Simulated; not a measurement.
# Y3Ge5: the cost of one run

Computed with an electronic-structure code (DFT PBE, scalar-relativistic, plane waves, PAW, unless a step's input says otherwise).

## Step 1: The system as given

Symmetry: Fdd2, No. 43, orthorhombic system. The conventional cell has a = 5.769 Å, b = 17.369 Å, c = 13.740 Å, α = 90.00°, β = 90.00°, γ = 90.00°. Around Y (site symmetry 2) lie 8 Ge at 2.99 to 3.07 Å. Y (site symmetry 1) has 9 Ge at 2.95 to 3.22 Å as nearest neighbours. Around Ge (site symmetry 1) lie 2 Ge at 2.54 to 2.64 Å. Ge (site symmetry 1) has 3 Ge at 2.54 to 2.64 Å as nearest neighbours. Around Ge (site symmetry 2) lie 2 Ge at 2.56 Å.

Structure file:

```cif
data_structure
_symmetry_space_group_name_H-M 'Fdd2'
_symmetry_Int_Tables_number 43
_cell_length_a 5.7688
_cell_length_b 17.3692
_cell_length_c 13.7398
_cell_angle_alpha 90.000
_cell_angle_beta 90.000
_cell_angle_gamma 90.000
_cell_volume 1376.73
loop_
_atom_site_label
_atom_site_type_symbol
_atom_site_symmetry_multiplicity
_atom_site_Wyckoff_symbol
_atom_site_fract_x
_atom_site_fract_y
_atom_site_fract_z
_atom_site_occupancy
Y1 Y 8 a 0.75000 0.25000 0.25402 1
Y2 Y 16 b 0.01394 0.33288 0.49663 1
Ge1 Ge 16 b 0.81017 0.43542 0.34870 1
Ge2 Ge 16 b 0.75106 0.41265 0.16782 1
Ge3 Ge 8 a 0.00000 0.00000 0.06157 1
```

(A quick probe on a coarse mesh, which set the mesh and smearing, is not shown.)

## Step 3: Relaxing cell and atoms

The input, input.yaml:

```yaml
crystal:
  lattice:
    - [0.0, 8.6845776332, 6.869914395]
    - [2.8844221856, 0.0, 6.869914395]
    - [2.8844221856, 8.6845776332, 0.0]
  atoms:
    - { symbol: "Y", position: [0.754025, 0.754025, 0.745975] }
    - { symbol: "Y", position: [0.504025, 0.504025, 0.495975] }
    - { symbol: "Y", position: [0.8155683, 0.17768493, 0.85019545] }
    - { symbol: "Y", position: [0.17768493, 0.8155683, 0.15655132] }
    - { symbol: "Y", position: [0.09344868, 0.39980455, 0.07231507] }
    - { symbol: "Y", position: [0.39980455, 0.09344868, 0.4344317] }
    - { symbol: Ge, position: [0.97394138, 0.72345716, 0.89689128] }
    - { symbol: Ge, position: [0.72345716, 0.97394138, 0.40571018] }
    - { symbol: Ge, position: [0.84428982, 0.35310872, 0.52654284] }
    - { symbol: Ge, position: [0.35310872, 0.84428982, 0.27605862] }
    - { symbol: Ge, position: [0.82940595, 0.50623874, 0.99589077] }
    - { symbol: Ge, position: [0.50623874, 0.82940595, 0.66846454] }
    - { symbol: Ge, position: [0.06157154, 0.06157154, 0.93842846] }
    - { symbol: Ge, position: [0.31157154, 0.31157154, 0.18842846] }
    - { symbol: Ge, position: [0.25410923, 0.58153546, 0.42059405] }
    - { symbol: Ge, position: [0.58153546, 0.25410923, 0.74376126] }
basis:
  ecutwfc: 420
kpoints:
  mp_grid: { grid: [8, 8, 8] }
hamiltonian:
  xc: pbe
scf:
  occupations: { method: gaussian, width: 0.1 }
output:
  forces: true
  stress: true
  eigenvalues: true
relax:
  adjacent_minimum: "off"
  f_tol: 0.01
  max_steps: 80
  cell: { stress_tol: 0.05 }
```

Command:

```console
> dft run input.yaml --threads 8 --pin off --max-ram 20480MiB --backend cpu --events-out ev --progress --plain --runs-dir out
```

Q: Estimate wall time and peak memory on 8 threads of Intel Xeon Platinum 8259CL at 2.50GHz (Skylake/Cascade Lake), shared host.

About 6.9 min, with a peak of 4.1 GiB.
